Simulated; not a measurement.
# Cr (Im-3m): a series of runs

Aim: see how the results for Cr move with the level of theory and the settings. Levels: r2SCAN, LDA, revPBE, PBE, RPBE. Tasks: band structure, elastic constants.

All numbers are computed with an electronic-structure code; they aren't measurements. Logs are shortened: lines on timing, memory, paths and dates and some standing lists are left out, and cuts for length are marked.

### Step 1. The structure

The structure is cubic, space group Im-3m (No. 229). The conventional cell has a = 2.969 Å, b = 2.969 Å, c = 2.969 Å, α = 90.00°, β = 90.00°, γ = 90.00°. Cr (site symmetry m-3m) is surrounded by 8 Cr at 2.57 Å.

### Step 2. Band structure, r2SCAN, collinear spin, ferromagnetic start

input.yaml reads:

```yaml
crystal:
  lattice:
    - [-1.4844496776, 1.4844496776, 1.4844496776]
    - [1.4844496776, -1.4844496776, 1.4844496776]
    - [1.4844496776, 1.4844496776, -1.4844496776]
  atoms:
    - { symbol: Cr, position: [0.0, 0.0, 0.0], spin: 3.0 }
hamiltonian:
  xc: r2scan
  pseudopotentials: { kind: paw }
magnetization:
  spin_polarized: true
kpoints:
  mp_grid: { grid: [12, 12, 12] }
  band_path:
    path:
      - [[0.0, 0.0, 0.0], [0.5, -0.5, 0.5], [0.0, 0.0, 0.5], [0.0, 0.0, 0.0], [0.25, 0.25, 0.25], [0.5, -0.5, 0.5]]
      - [[0.25, 0.25, 0.25], [0.0, 0.0, 0.5]]
    npoints: 14
scf:
  occupations: { method: fermi_dirac, width: 0.05 }
  n_extra_bands: 6
output:
  forces: true
  stress: true
  eigenvalues: true
  fatbands: false
```

Potentials or basis: built-in PAW.

Command:

```
> dft run input.yaml --threads 2 --pin off --max-ram 5632MiB --backend cpu --events-out ev --progress --plain --runs-dir out
```

The program printed:

```text
Warning: RAYON_NUM_THREADS=2 ignored (pool sized by the plan → 2); use --threads N
scf.n_extra_bands = 6 over 7 filled bands (N_el = 14.0): the run solves 13 bands
Engine: dft, x86_64-unknown-linux-gnu
Pseudopotentials: kind: paw
Pseudopotential: Cr, paw, valence charge 14, recommended cutoff 500 eV (meta_gga), Cr.paw
Functional definition: r2SCAN
  parameter k0 = 0.174
  parameter k1 = 0.065
  parameter a1 = 4.9479
  exchange = r2scan_x(k0 = k0, k1 = k1, a1 = a1)
  correlation = r2scan_c
Crystal: 1 atoms, lattice volume = 13.084 Å³
Basis set: ecut = 500 eV, 321 PW (Γ), exchange–correlation on 80×80×80 points (64 copies of the dense FFT grid, shifted against one another)
Bands: 13, of which v1, the nominal top of the filled ones, is band 7 counted from 1 (6 counted from 0)
Symmetry: 48 space group operations
Space group: Im-3m (ITA 229), of the structure as read, at distance tolerance 2.4e-5 Å
Magnetic group: BNS 229.140 (UNI 1642), of the structure as read, at distance tolerance 2.4e-5 Å
k-points: 72 of 1728
Non-local potential: Cr, projectors of the file, l = 0: 3, l = 1: 2, l = 2: 3, l = 3: 1
PAW form: soft (Blöchl's): semilocal exchange-correlation on the pseudo side does not see the compensation charge
PAW frozen core: Cr, regenerated for the run's functional (the file was generated under x = pbe(κ = 0.804, μ = 0.2195149727645171), c = pbe(β = 0.06672455060314922))
PAW one-centre angular grid: Cr, 590 points (default); XC on 160 Gauss nodes
Initial density: superposition of atomic densities (chi_scale 0.1, normalization cell)
Starting moments: Σ|m| = 3 μB on 1 of 1 site
Initial wavefunctions: pseudopotential atomic-orbital guess
Functional: x = r2scan, c = r2scan; τ floored in thin density (d = 2e-4 eV/Å³)
SCF iter   1: F=—  HF=-3382.286811 eV  |F-HF|=—  |Δ(HF+E_count)|=         —  Δρ=1.42e-1 (↑1.42e-1 ↓5.52e-2)  dr2=3.65e0  dr2_τ=2.53e-2  dr2_m=4.39e-1  M=2.081 μB ∫|m|=2.081 μB  β_m=0.98  ethr=3.10e-3  ⟨swp⟩=3.7  Hψ=8404  notcnv=0
Mixer restart at iter 1: flushing history
preconditioner: auto → none  [metal: Δε(μ)=0.011 eV  Ē_g=11.823 eV  σ=0.050 eV  W_gap=0.05  n_scr=0 (ndim 8)  ℏωp=25.1 eV  f_vac=0.000  D(μ)=1.99/eV (n_scr^D=42)]
SCF iter   2: F=—  HF=-3381.371846 eV  |F-HF|=—  |Δ(HF+E_count)|=   9.15e-1  Δρ=3.19e-2 (↑1.76e-2 ↓3.19e-2)  dr2=2.45e-1  dr2_τ=6.49e-3  dr2_m=2.03e-2  M=2.016 μB ∫|m|=2.018 μB  β_m=1.00  ethr=3.10e-3  ⟨swp⟩=2.0  Hψ=4716  notcnv=0  defer=119  κ⁻¹=1.0e0(r=1)
SCF iter   3: F=—  HF=-3383.944336 eV  |F-HF|=—  |Δ(HF+E_count)|=         —  Δρ=1.95e-1 (↑1.95e-1 ↓1.65e-1)  dr2=2.33e-1  dr2_τ=1.23e-1  dr2_m=3.82e0  M=0.038 μB ∫|m|=0.120 μB  β_m=1.00  ethr=1.75e-3  ⟨swp⟩=2.5  Hψ=3294  notcnv=0  defer=118
Mixer restart at iter 3: flushing history
SCF iter   4: F=—  HF=-3382.381995 eV  |F-HF|=—  |Δ(HF+E_count)|=    1.56e0  Δρ=3.30e-2 (↑2.59e-2 ↓3.30e-2)  dr2=3.22e-1  dr2_τ=2.74e-3  dr2_m=2.46e-3  M=0.015 μB ∫|m|=0.049 μB  β_m=0.49  ethr=3.57e-4  ⟨swp⟩=3.0  Hψ=4273  notcnv=0  defer=120
SCF iter   5: F=—  HF=-3382.265146 eV  |F-HF|=—  |Δ(HF+E_count)|=   1.17e-1  Δρ=5.12e-3 (↑1.44e-3 ↓5.12e-3)  dr2=2.22e-3  dr2_τ=6.91e-4  dr2_m=7.99e-4  M=0.016 μB ∫|m|=0.042 μB  β_m=0.80  ethr=3.57e-4  ⟨swp⟩=2.7  Hψ=4291  notcnv=0  defer=60  κ⁻¹=1.0e0(r=1)
SCF iter   6: F=—  HF=-3382.268616 eV  |F-HF|=—  |Δ(HF+E_count)|=   3.47e-3  Δρ=1.94e-3 (↑1.12e-3 ↓1.94e-3)  dr2=1.27e-4  dr2_τ=1.24e-5  dr2_m=2.12e-4  M=0.012 μB ∫|m|=0.027 μB  β_m=0.93  ethr=1.59e-5  ⟨swp⟩=2.6  Hψ=4029  notcnv=0  defer=75  κ⁻¹=3.0e-3(r=2)
SCF iter   7: F=—  HF=-3382.269799 eV  |F-HF|=—  |Δ(HF+E_count)|=   1.18e-3  Δρ=1.06e-3 (↑7.37e-4 ↓1.06e-3)  dr2=7.45e-5  dr2_τ=4.69e-6  dr2_m=5.14e-5  M=0.008 μB ∫|m|=0.015 μB  β_m=1.00  ethr=9.08e-7  ⟨swp⟩=2.0  Hψ=2895  notcnv=0  defer=75  κ⁻¹=2.0e-4(r=3)
SCF iter   8: F=—  HF=-3382.270612 eV  |F-HF|=—  |Δ(HF+E_count)|=   8.13e-4  Δρ=3.83e-4 (↑3.83e-4 ↓2.56e-4)  dr2=2.49e-5  dr2_τ=5.60e-7  dr2_m=1.39e-6  M=0.003 μB ∫|m|=0.003 μB  β_m=0.30  ethr=5.32e-7  ⟨swp⟩=2.0  Hψ=2885  notcnv=0  defer=75  κ⁻¹=1.4e-5(r=4)
SCF iter   9: F=—  HF=-3382.270845 eV  |F-HF|=—  |Δ(HF+E_count)|=   2.33e-4  Δρ=1.70e-4 (↑1.41e-4 ↓1.70e-4)  dr2=2.04e-6  dr2_τ=3.23e-7  dr2_m=1.50e-6  M=0.001 μB ∫|m|=0.001 μB  β_m=1.00  ethr=1.78e-7  ⟨swp⟩=2.0  Hψ=2896  notcnv=0  defer=75  κ⁻¹=8.9e-7(r=5)
SCF iter  10: F=—  HF=-3382.270890 eV  |F-HF|=—  |Δ(HF+E_count)|=   4.52e-5  Δρ=8.79e-5 (↑4.79e-5 ↓8.79e-5)  dr2=1.95e-6  dr2_τ=1.01e-8  dr2_m=6.92e-8  M=0.000 μB ∫|m|=0.000 μB  β_m=0.61  ethr=1.46e-8  ⟨swp⟩=2.0  Hψ=2908  notcnv=0  defer=75  κ⁻¹=4.0e-7(r=6)
SCF iter  11: F=—  HF=-3382.270891 eV  |F-HF|=—  |Δ(HF+E_count)|=   1.15e-6  Δρ=1.88e-5 (↑6.28e-6 ↓1.88e-5)  dr2=2.35e-8  dr2_τ=6.41e-10  dr2_m=1.65e-8  M=0.000 μB ∫|m|=0.000 μB  β_m=0.68  ethr=1.39e-8  ⟨swp⟩=2.1  Hψ=2575  notcnv=0  defer=75  κ⁻¹=2.8e-8(r=7)
SCF iter  12: F=—  HF=-3382.270891 eV  |F-HF|=—  |Δ(HF+E_count)|=   2.98e-8  Δρ=3.18e-6 (↑2.83e-6 ↓3.18e-6)  dr2=3.39e-10  dr2_τ=3.21e-11  dr2_m=8.07e-10  M=0.000 μB ∫|m|=0.000 μB  β_m=0.46  ethr=1.68e-10  ⟨swp⟩=2.0  Hψ=2886  notcnv=0  defer=75  κ⁻¹=5.5e-9(r=8)
SCF iter  13: F=—  HF=-3382.270891 eV  |F-HF|=—  |Δ(HF+E_count)|=   3.45e-9  Δρ=1.81e-6 (↑1.81e-6 ↓1.60e-6)  dr2=4.64e-11  dr2_τ=1.35e-11  dr2_m=3.01e-10  M=0.000 μB ∫|m|=0.000 μB  β_m=0.37  ethr=2.42e-12  ⟨swp⟩=2.0  Hψ=2888  notcnv=0  defer=75  κ⁻¹=2.3e-8(r=8)
SCF iter  14: F=—  HF=-3382.270891 eV  |F-HF|=—  |Δ(HF+E_count)|=   6.89e-9  Δρ=7.54e-7 (↑7.54e-7 ↓5.25e-7)  dr2=6.07e-12  dr2_τ=3.54e-12  dr2_m=4.66e-11  M=0.000 μB ∫|m|=0.000 μB  β_m=0.30  ethr=1.00e-12  ⟨swp⟩=2.0  Hψ=2910  notcnv=0  defer=75  κ⁻¹=8.6e-8(r=8)
SCF iter  15: F=—  HF=-3382.270891 eV  |F-HF|=—  |Δ(HF+E_count)|=  4.94e-10  Δρ=4.24e-7 (↑4.24e-7 ↓3.20e-7)  dr2=4.18e-12  dr2_τ=1.50e-12  dr2_m=1.46e-11  M=-0.000 μB ∫|m|=0.000 μB  β_m=0.30  ethr=1.00e-12  ⟨swp⟩=2.9  Hψ=6628  notcnv=0  κ⁻¹=4.7e-8(r=8)
SCF iter  16: F=-3382.270891 eV  HF=-3382.270891 eV  |F-HF|=1.23e-11  |Δ(HF+E_count)|=  7.69e-11  Δρ=4.43e-7 (↑1.56e-7 ↓4.43e-7)  dr2=3.32e-11  dr2_τ=2.81e-13  dr2_m=4.18e-12  M=-0.000 μB ∫|m|=0.000 μB  ethr=1.00e-12  ⟨swp⟩=2.0  Hψ=3460  notcnv=0
SCF 1 converged in 16 iterations: F = -3382.270891 eV  dr2 = 3.32e-11
WARN: the starting moments were not kept: the SCF closed with an absolute magnetisation of 2.0e-6 μB, where they sum to 3 μB in size (1 site). That is at most 0.1 of that sum. Measured as dr2_m measures the in/out step, that magnetisation stands 4.0e-12 eV from none, at or under the dr2_threshold of 1.0e-7 eV: it is no larger than a step whose dr2_m would equal this threshold. The system may hold no moment; this SCF shows only that its start led to no more than that. To try another start: raise the starting moments (crystal.atoms[].spin, magnetization.per_species, magnetization.initial_magnetization, or on a non-collinear deck that types none of these the spinor_matrix: blocks that start its atoms; where the total moment is fixed, keep their sum and leave initial_magnetization as it is; typed ones take the place of any that the run laid by itself, positive ones on a crystal's lanthanoids without a Hubbard term where scf.initial_density.shell_occupations: [] is typed) or, if the notice of its spin-set hold's release reads "site moments contracting" or "site moments show no strong build", lengthen the hold (scf.mixing.spin_hold: { on: { confirm: 4 } }). Each may lead to a state that holds a moment. A second SCF, from the converged charge density, with the starting moments and any scf.initial_density.shell_occupations laid on it anew, would have followed, and was not run: the deck does not ask for one (magnetization.retry_lost_moments is false, the default). To let it run, set magnetization.retry_lost_moments: true and run the deck again, where that key's refused combinations let it; where memory then withholds it, that run's warning says so.
this state was not tested for a lower state beside it, because the mixer in use, unlike msr1, does not test its closes by its own steps (another_mixer; see scf.mixing.algorithm and scf.lower_state_search)
NSCF: frozen V_eff on 86 k-points
SCF converged after 16 iterations
Magnetization: -0.0000 μB (7.0000 up, 7.0000 down)
Absolute magnetization: 0.0000 μB (∫|ρ↑−ρ↓|, with the PAW one-centre terms)
Spin contamination: 0.0000 ħ² per cell (⟨S²⟩ above its minimum at these occupations)
Per-site moments (μB) at R_I (Å): [(-1.3690994734940958e-6, 1.0605961834390063)]
Free energy (F): -3382.270891 eV
Harris-Foulkes:  -3382.270891 eV  (|F-HF|=1.23e-11)
Internal energy: -3382.264818 eV  (E = F + TS)
E sigma→0 (E₀):  -3382.267855 eV
Entropy (-TS):   -0.006074 eV (-6.074 meV/atom)
Fermi energy:    16.584877 eV
--- Per-component energies (eV) ---
  E_band       = -197.973600
  E_kinetic    = 340.000195
  E_local      = -1279.365860  (includes V_loc(G=0)·N_el)
  E_nonlocal   = 77.473793
  E_hartree    = 547.520919
  E_xc         = -136.801141
  E_vxc        = -198.985820  (∫ρ·V_xc dr)
  E_paw        = -1201.034840  (= ΣΔE_a)
  E_vpaw       = -244.682935  (= ΣTr[D̂ρ^β])
  E_aug_tail   = 0.000197  (compensation charges beyond the density's cutoff)
  E_vtau       = 12.545263  (kinetic-family band-sum trace: ∫τ·v_τ [+ j·A + Jᵃ·Aᵃ] dr)
  E_ewald      = -1729.785753
  E_core_change = -0.272327  (= ΣΔE_core)
  E_smearing   = -0.006074  (= −TS)
  E_closure    = 0.000000  (closes the sum)
  Σ components = -3382.270891   (vs F -3382.270891, Δ=0.00e0)
--- Forces (eV/Å), atoms counted from 1 ---
  atom   1  Cr    -0.00000000     0.00000000    -0.00000000
  max |Σ_I F_I| component: 1.29e-31 eV/Å
--- Stress (GPa, compression-positive) ---
      -29.663453      -0.000000       0.000000
       -0.000000     -29.663453      -0.000000
       -0.000000       0.000000     -29.663453
  P = ⅓ Tr σ = -29.6635 GPa (-296.635 kbar)
--- Band table (eV; the first three rows and the last of 144) ---
  k-point 0 ↑: bands = ["-58.0693", "-27.7741", "-27.7741", "-27.7741", "8.7420", "15.8406", "15.8406", "15.8406", "17.9413", "17.9413", "38.8564", "38.8564", "38.8564"]
  k-point 1 ↑: bands = ["-58.0606", "-27.8188", "-27.7882", "-27.7743", "9.0275", "15.7393", "15.8212", "16.0204", "17.8325", "17.9483", "37.8881", "38.6691", "38.9483"]
  k-point 2 ↑: bands = ["-58.0369", "-27.9398", "-27.8267", "-27.7747", "9.8380", "15.4708", "15.7194", "16.5321", "17.6397", "17.9754", "35.5484", "37.7810", "39.1688"]
  k-point 71 ↓: bands = ["-57.8464", "-28.2256", "-28.2256", "-28.2256", "13.0326", "13.0326", "18.7577", "18.7577", "18.7577", "26.5892", "26.5892", "26.5892", "32.8008"]
```

It took 6.5 s on 2 threads of Intel Xeon at 2.70GHz, shared host; peak memory 0.36 GiB.

Results:

```
Free energy            : -3382.2709 eV
Pressure               : -29.7 GPa
Band gap on the k mesh : none (metal or under the smearing width)
Net moment             : 0.00 μB per cell
Absolute moment        : 0.00 μB per cell
```

Levels at the corners of the path, in eV from the Fermi level:
Spin up:
| point | band 4 | band 5 | band 6 | band 7 | band 8 | band 9 | band 10 | band 11 |
| --- | --- | --- | --- | --- | --- | --- | --- | --- |
| Γ | -44.36 | -7.84 | -0.74 | -0.74 | -0.74 | 1.36 | 1.36 | 22.27 |
| H | -44.81 | -3.55 | -3.55 | 2.17 | 2.17 | 2.17 | 10.00 | 10.00 |
| N | -44.36 | -3.96 | -2.11 | 0.77 | 1.25 | 1.63 | 2.51 | 8.96 |
| Γ | -44.36 | -7.84 | -0.74 | -0.74 | -0.74 | 1.36 | 1.36 | 22.27 |
| P | -44.68 | -2.13 | -2.13 | -2.13 | 1.69 | 1.69 | 9.48 | 9.48 |
| H | -44.81 | -3.55 | -3.55 | 2.17 | 2.17 | 2.17 | 10.00 | 10.00 |
| P | -44.68 | -2.13 | -2.13 | -2.13 | 1.69 | 1.69 | 9.48 | 9.48 |
| N | -44.36 | -3.96 | -2.11 | 0.77 | 1.25 | 1.63 | 2.51 | 8.96 |
Spin down:
| point | band 4 | band 5 | band 6 | band 7 | band 8 | band 9 | band 10 | band 11 |
| --- | --- | --- | --- | --- | --- | --- | --- | --- |
| Γ | -44.36 | -7.84 | -0.74 | -0.74 | -0.74 | 1.36 | 1.36 | 22.27 |
| H | -44.81 | -3.55 | -3.55 | 2.17 | 2.17 | 2.17 | 10.00 | 10.00 |
| N | -44.36 | -3.96 | -2.11 | 0.77 | 1.25 | 1.63 | 2.51 | 8.96 |
| Γ | -44.36 | -7.84 | -0.74 | -0.74 | -0.74 | 1.36 | 1.36 | 22.27 |
| P | -44.68 | -2.13 | -2.13 | -2.13 | 1.69 | 1.69 | 9.48 | 9.48 |
| H | -44.81 | -3.55 | -3.55 | 2.17 | 2.17 | 2.17 | 10.00 | 10.00 |
| P | -44.68 | -2.13 | -2.13 | -2.13 | 1.69 | 1.69 | 9.48 | 9.48 |
| N | -44.36 | -3.96 | -2.11 | 0.77 | 1.25 | 1.63 | 2.51 | 8.96 |

Caveat: the magnetic or orbital state may not be the lowest; the starting moments collapsed, and a magnetic state may lie lower; the pressure on the cell as given is tens of GPa; the PAW data sets come from PBE, with cores solved anew for the run's functional, which leaves a small shift of forces and pressure; the starting moments weren't kept.

### Step 3. Elastic constants, LDA, collinear spin, ferromagnetic start

input.yaml reads:

```yaml
crystal:
  lattice:
    - [-1.4844496776, 1.4844496776, 1.4844496776]
    - [1.4844496776, -1.4844496776, 1.4844496776]
    - [1.4844496776, 1.4844496776, -1.4844496776]
  atoms:
    - { symbol: Cr, position: [0.0, 0.0, 0.0], spin: 3.0 }
hamiltonian:
  xc: lda
  pseudopotentials: { kind: paw }
magnetization:
  spin_polarized: true
kpoints:
  mp_grid: { grid: [9, 9, 9] }
scf:
  occupations: { method: fermi_dirac, width: 0.05 }
output:
  forces: true
  stress: true
elastic:
  mode: clamped_ion
  stencil: two_point
```

Potentials or basis: built-in PAW.

Command:

```
> dft run input.yaml --threads 2 --pin off --max-ram 5632MiB --backend cpu --events-out ev --progress --plain --runs-dir out
```

Wall time 5.2 s (2 threads of Intel Xeon at 2.70GHz, shared host); peak memory 0.33 GiB.

The run converged. Its results:

| Property | Result |
| --- | --- |
| Free energy | -3322.7657 eV |
| Pressure | -38.0 GPa |
| Band gap on the k mesh | none (metal or under the smearing width) |
| Net moment | 0.00 μB per cell |
| Absolute moment | 0.00 μB per cell |
| Elastic constants C11, C12, C44 | 287, 37, 46 GPa |
| Voigt bulk modulus | 120 GPa |

Levels at points of the mesh, in eV from the Fermi level:
Spin up:
| k point | band 5 | band 6 | band 7 | band 8 | band 9 | band 10 |
| --- | --- | --- | --- | --- | --- | --- |
| (0.00, 0.00, 0.00) | -7.37 | -0.78 | -0.78 | -0.78 | 0.91 | 0.91 |
Spin down:
```tsv
k point	band 3	band 4	band 5	band 6	band 7	band 8	band 9	band 10	band 11
(0.00, 0.00, 0.00)	-42.51	-42.51	-7.37	-0.78	-0.78	-0.78	0.91	0.91	21.38
```

Elastic tensor in Voigt notation (GPa, in the Cartesian axes of the cell as first typed):
```
287  37  37   0   0   0
 37 287  37   0   0   0
 37  37 287   0   0   0
  0   0   0  46   0   0
  0   0   0   0  46   0
  0   0   0   0   0  46
```

Caveat: the cell is more than 3 GPa from zero pressure, which shifts response properties; the starting moments collapsed, and a magnetic state may lie lower; the pressure on the cell as given is tens of GPa; elastic constants of metals need much finer meshes, so these are rough; the PAW data sets come from PBE, with cores solved anew for the run's functional, which leaves a small shift of forces and pressure.

### Step 4. Band structure, revPBE, collinear spin, ferromagnetic start

input.yaml reads:

```yaml
crystal:
  lattice:
    - [-1.4844496776, 1.4844496776, 1.4844496776]
    - [1.4844496776, -1.4844496776, 1.4844496776]
    - [1.4844496776, 1.4844496776, -1.4844496776]
  atoms:
    - { symbol: Cr, position: [0.0, 0.0, 0.0], spin: 3.0 }
hamiltonian:
  xc: revpbe
  pseudopotentials: { kind: paw }
magnetization:
  spin_polarized: true
kpoints:
  mp_grid: { grid: [12, 12, 12] }
  band_path:
    path:
      - [[0.0, 0.0, 0.0], [0.5, -0.5, 0.5], [0.0, 0.0, 0.5], [0.0, 0.0, 0.0], [0.25, 0.25, 0.25], [0.5, -0.5, 0.5]]
      - [[0.25, 0.25, 0.25], [0.0, 0.0, 0.5]]
    npoints: 14
scf:
  occupations: { method: fermi_dirac, width: 0.05 }
  n_extra_bands: 6
output:
  forces: true
  stress: true
  eigenvalues: true
  fatbands: false
```

Command:

```
> dft run input.yaml --threads 2 --pin off --max-ram 5632MiB --backend cpu --events-out ev --progress --plain --runs-dir out
```

It took 2.9 s on 2 threads of Intel Xeon at 2.70GHz, shared host; peak memory 0.31 GiB.

Results (log left out):

* Free energy: -3380.8426 eV
* Pressure: -21.6 GPa
* Band gap on the k mesh: none (metal or under the smearing width)
* Net moment: 0.00 μB per cell
* Absolute moment: 0.00 μB per cell

Levels at the corners of the path, in eV from the Fermi level:
Spin up:
| point | band 3 | band 4 | band 5 | band 6 | band 7 | band 8 | band 9 | band 10 | band 11 | band 12 |
| --- | --- | --- | --- | --- | --- | --- | --- | --- | --- | --- |
| Γ | -42.82 | -42.82 | -7.39 | -0.71 | -0.71 | -0.71 | 1.06 | 1.06 | 21.31 | 21.31 |
| H | -43.25 | -43.25 | -3.56 | -3.56 | 2.12 | 2.12 | 2.12 | 9.56 | 9.56 | 9.56 |
| N | -43.02 | -42.82 | -3.82 | -2.02 | 0.86 | 1.03 | 1.33 | 2.44 | 8.56 | 16.18 |
| Γ | -42.82 | -42.82 | -7.39 | -0.71 | -0.71 | -0.71 | 1.06 | 1.06 | 21.31 | 21.31 |
| P | -43.12 | -43.12 | -2.00 | -2.00 | -2.00 | 1.38 | 1.38 | 9.16 | 9.16 | 9.16 |
| H | -43.25 | -43.25 | -3.56 | -3.56 | 2.12 | 2.12 | 2.12 | 9.56 | 9.56 | 9.56 |
| P | -43.12 | -43.12 | -2.00 | -2.00 | -2.00 | 1.38 | 1.38 | 9.16 | 9.16 | 9.16 |
| N | -43.02 | -42.82 | -3.82 | -2.02 | 0.86 | 1.03 | 1.33 | 2.44 | 8.56 | 16.18 |
Spin down:
```
point  band 3  band 4  band 5  band 6  band 7  band 8  band 9  band 10  band 11  band 12
    Γ  -42.82  -42.82   -7.39   -0.71   -0.71   -0.71    1.06     1.06    21.31    21.31
    H  -43.25  -43.25   -3.56   -3.56    2.12    2.12    2.12     9.56     9.56     9.56
    N  -43.02  -42.82   -3.82   -2.02    0.86    1.03    1.33     2.44     8.56    16.18
    Γ  -42.82  -42.82   -7.39   -0.71   -0.71   -0.71    1.06     1.06    21.31    21.31
    P  -43.12  -43.12   -2.00   -2.00   -2.00    1.38    1.38     9.16     9.16     9.16
    H  -43.25  -43.25   -3.56   -3.56    2.12    2.12    2.12     9.56     9.56     9.56
    P  -43.12  -43.12   -2.00   -2.00   -2.00    1.38    1.38     9.16     9.16     9.16
    N  -43.02  -42.82   -3.82   -2.02    0.86    1.03    1.33     2.44     8.56    16.18
```

Caveat: the starting moments collapsed, and a magnetic state may lie lower; so large a pressure means that the cell lies far from this level's equilibrium, or that cutoff or potentials fall short; the PAW data sets come from PBE, with cores solved anew for the run's functional, which leaves a small shift of forces and pressure; the starting moments weren't kept.

(Continued in part 2 of 2.)
